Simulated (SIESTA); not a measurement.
Au:

```xyz
1
Lattice="0.0000 2.0350 2.0350 2.0350 0.0000 2.0350 2.0350 2.0350 0.0000" Properties=species:S:1:pos:R:3 pbc="T T T"
Au    0.0000    0.0000    0.0000
```

Base run:

```yaml
Program: SIESTA 5.4.2
Functional: PBEsol
Potentials_or_basis: PseudoDojo 0.4 standard (PBEsol files)
Basis: SZ (energy shift 0.003 Ry)
Grid_cutoff: 800 Ry
Energy_shift: 0.003 Ry
k_mesh: 11 × 11 × 11
Occupations: fermi-dirac, width 0.05 eV
Spin: no spin polarisation
```

Its results: band gap on the k mesh none (metal or under the smearing width); pressure 30.3 GPa.

After a change of settings the same cell gave: band gap on the k mesh none (metal or under the smearing width); pressure 2.0 GPa. Which change was it?
A. basis from SZ (energy shift 0.003 Ry) to SZP (energy shift 0.003 Ry)
B. basis from SZ (energy shift 0.003 Ry) to TZP (energy shift 0.003 Ry; two zetas on semicore shells)
C. basis from SZ (energy shift 0.003 Ry) to DZP (energy shift 0.003 Ry; two zetas on semicore shells)
D. basis from SZ (energy shift 0.003 Ry) to DZ (energy shift 0.003 Ry; two zetas on semicore shells)

B.

Caveats: short orbitals over semicore shells can move pressures by several GPa; spin-orbit coupling is left out, which moves the levels of the heavy elements; the basis of atomic orbitals isn't converged, which shifts pressures, moduli and gaps; the basis has no polarisation orbitals (some runs); the pressure on the cell as given is tens of GPa (some runs).

Runs at the PBE level aren't shown here.

Cost: 6 timed runs behind this (PBEsol band structure) took 3.5 to 29 s of wall time each (median 11 s), on one thread of Arm Neoverse V1 or Arm Neoverse V2. Launch command of the longest: `siesta < Au.fdf > Au.out 2>&1`. The hosts were shared with other jobs, which can slow a run.
